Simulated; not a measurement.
**Si7Ge: tests of the settings**

One table from this session's results is given with a row withheld; the runs are named, their logs left out.

Method: DFT PBE, scalar-relativistic, plane waves, PAW.

1 further run of the same task is left out (set aside as unsound or not needed). Runs told in other sessions of the task aren't counted.

### The starting structure

Symmetry: P-43m, No. 215, cubic system. Conventional cell: a = 5.465 Å, b = 5.465 Å, c = 5.465 Å, α = 90.00°, β = 90.00°, γ = 90.00°. Around Si (site symmetry 3m) lie 3 Si at 2.36 Å and 1 Ge at 2.39 Å. Si (site symmetry -42m) has 4 Si at 2.36 Å in its first shell of neighbours. Around Ge (site symmetry -43m) lie 4 Si at 2.39 Å.

Coordinates:

```
CELL_PARAMETERS angstrom
5.46540 0.00000 0.00000
0.00000 5.46540 0.00000
0.00000 0.00000 5.46540
ATOMIC_POSITIONS crystal
Si 0.25262 0.25262 0.25262
Si 0.00000 0.50000 0.50000
Si 0.50000 0.50000 0.00000
Si 0.50000 0.00000 0.50000
Si 0.74738 0.25262 0.74738
Si 0.74738 0.74738 0.25262
Si 0.25262 0.74738 0.74738
Ge 0.00000 0.00000 0.00000
```

The structure comes from the Materials Project (structure only); it is used as listed.

### The base run, which the others are set against

File input.yaml:

```yaml
crystal:
  lattice:
    - [5.46539507, 0.0, 0.0]
    - [0.0, 5.46539507, 0.0]
    - [0.0, 0.0, 5.46539507]
  atoms:
    - { symbol: Si, position: [0.25261521, 0.25261521, 0.25261521] }
    - { symbol: Si, position: [0.0, 0.5, 0.5] }
    - { symbol: Si, position: [0.5, 0.5, 0.0] }
    - { symbol: Si, position: [0.5, 0.0, 0.5] }
    - { symbol: Si, position: [0.74738479, 0.25261521, 0.74738479] }
    - { symbol: Si, position: [0.74738479, 0.74738479, 0.25261521] }
    - { symbol: Si, position: [0.25261521, 0.74738479, 0.74738479] }
    - { symbol: Ge, position: [0.0, 0.0, 0.0] }
basis:
  ecutwfc: 420
kpoints:
  mp_grid: { grid: [8, 8, 8] }
hamiltonian:
  xc: pbe
scf:
  occupations: { method: gaussian, width: 0.02 }
output:
  forces: true
  stress: true
  eigenvalues: true
  populations: true
```

Its results, from an earlier run: -1093.1970 eV/atom at zero smearing, pressure 1.73 GPa, largest force 0.048 eV/Å, gap on the mesh 0.40 eV, in 6 SCF cycles and 21 s.

The first run:

File input.yaml:

```yaml
crystal:
  lattice:
    - [5.46539507, 0.0, 0.0]
    - [0.0, 5.46539507, 0.0]
    - [0.0, 0.0, 5.46539507]
  atoms:
    - { symbol: Si, position: [0.25261521, 0.25261521, 0.25261521] }
    - { symbol: Si, position: [0.0, 0.5, 0.5] }
    - { symbol: Si, position: [0.5, 0.5, 0.0] }
    - { symbol: Si, position: [0.5, 0.0, 0.5] }
    - { symbol: Si, position: [0.74738479, 0.25261521, 0.74738479] }
    - { symbol: Si, position: [0.74738479, 0.74738479, 0.25261521] }
    - { symbol: Si, position: [0.25261521, 0.74738479, 0.74738479] }
    - { symbol: Ge, position: [0.0, 0.0, 0.0] }
basis:
  ecutwfc: 150
kpoints:
  mp_grid: { grid: [8, 8, 8] }
hamiltonian:
  xc: pbe
scf:
  occupations: { method: gaussian, width: 0.02 }
output:
  forces: true
  stress: true
  eigenvalues: true
```

The run is started by

```sh
dft run input.yaml --threads 2 --pin off --max-ram 5120MiB --backend cpu --events-out ev --progress --plain --runs-dir out
```

Steps of the session up to this table: Plane-wave cutoff set to 150 eV; Plane-wave cutoff: 200 eV; Plane-wave cutoff set to 250 eV; Plane-wave cutoff: 300 eV; Plane-wave cutoff set to 350 eV; Plane-wave cutoff set to 380 eV; Plane-wave cutoff set to 460 eV; Plane-wave cutoff: 520 eV; Plane-wave cutoff set to 600 eV; Plane-wave cutoff set to 700 eV; Plane-wave cutoff: 850 eV.

One table of the session follows, with a row left open; its other results are not shown here.

It belongs to the step «The sweep of the plane-wave cutoff side by side». 

```
cutoff (eV)  ΔE (meV/atom)  pressure (GPa)  largest change of a force component (eV/Å)  gap on the mesh (eV)
        150           6046            0.59                                       0.358                 0.162
        200           1179            2.85                                       0.053                 0.342
        250            202            1.92                                       0.002                 0.373
        300           32.5            1.78                                       0.001                 0.395
        350           4.95            1.74                                       0.000                 0.395
        380           1.56            1.73                                       0.000                 0.396
        420           0.39            1.73                                       0.000                 0.396
        460           0.19            1.72                                       0.000                 0.396
        520           0.11            1.72                                       0.000                 0.396
        600           0.05            1.72                                       0.000                 0.396
        700              ?               ?                                           ?                     ?
        850           0.00            1.72                                       0.000                 0.396
```

Q: Estimate the row for cutoff (eV) = 700 from the others.

Worked estimate for «ΔE (meV/atom)». A straight line through the neighbours (600, 0.05) and (850, 0.00) gives 0.05 + (0.00 − 0.05) × (700 − 600) / (850 − 600) = 0.03; a parabola fitted to 3 rows on both sides gives 0.01.

The run gave: ΔE (meV/atom): 0.03; pressure (GPa): 1.72; largest change of a force component (eV/Å): 0.000; gap on the mesh (eV): 0.396. In «ΔE (meV/atom)» the line misses by 0.00 and the parabola by -0.02.

Limits of these values: The settings are coarse, so take the values as rough. Warnings in the runs' records: cutoff below recommended.

Time and hardware: 12 of the runs behind this (PBE single point; inputs of 8 atoms) needed 5.5 to 52 s of wall time each (median 17 s), on 2 threads of AMD EPYC (Zen 3) or Intel Xeon at 2.5 GHz (Skylake/Cascade Lake). The hosts were shared, and the program was a development build.
